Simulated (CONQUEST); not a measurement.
The system is ScF3.

```
Sc F
1.0
     4.01245    0.00000    0.00000
     0.00000    4.01245    0.00000
     0.00000    0.00000    4.01245
Sc F
1 3
Direct
  0.00000 0.00000 0.00000
  0.50000 0.00000 0.00000
  0.00000 0.50000 0.00000
  0.00000 0.00000 0.50000
```

```yaml
Program: CONQUEST 1.3
Task: single point
Functional: PBE
Potentials_or_basis: PseudoDojo NC PBE, DZ, grid cutoff 150 Ha
k_mesh: 7 × 7 × 7
Occupations: fermi-dirac, width 0.05 eV
Spin: no spin polarisation
```

On this cell: pressure 3.1 GPa; largest force zero by symmetry; band gap on the k mesh 5.93 eV, indirect (least direct gap 6.44 eV).

The same run follows on a disturbed copy (atoms moved at random, drawn with an rms of 0.05 Å):

```xyz
4
Lattice="4.0125 0.0000 0.0000 0.0000 4.0125 0.0000 0.0000 0.0000 4.0125" Properties=species:S:1:pos:R:3 pbc="T T T"
Sc    0.0346    3.9963    0.0105
F     2.0802    0.0059    4.0101
F     0.0018    2.0571    3.9616
F     3.9900    0.0226    2.0145
```

**Question.** What does the disturbed cell give?

**Answer.** The energy moves by +12.4 meV/atom; pressure 2.9 GPa; largest force 0.922 eV/Å; band gap on the k mesh 5.95 eV, indirect (least direct gap 6.47 eV).

Forces in eV/Å, atoms in the order of the input:
```
Sc   0.419  0.759 -0.018
F   -0.801  0.066  0.045
F    0.142 -0.907  0.086
F    0.174  0.045 -0.060
```

Stress tensor (GPa, compression positive):
```
 3.05 -0.03  0.02
-0.03  2.95  0.07
 0.02  0.07  2.55
```

The forces don't sum to zero, so they hold noise of the program's grid.

Caveats: the atomic basis is small; an odd mesh through Γ misses points on the zone boundary, where band edges often lie; the basis of atomic orbitals isn't converged, which shifts pressures, moduli and gaps.

Time and hardware: of two timed runs behind this (PBE single point), the shorter took 34 s of wall time and the longer 37 s, on one thread of Intel Xeon Platinum 8488C (Sapphire Rapids). Launch command: `Conquest`. The hosts were shared, so the times are rough.
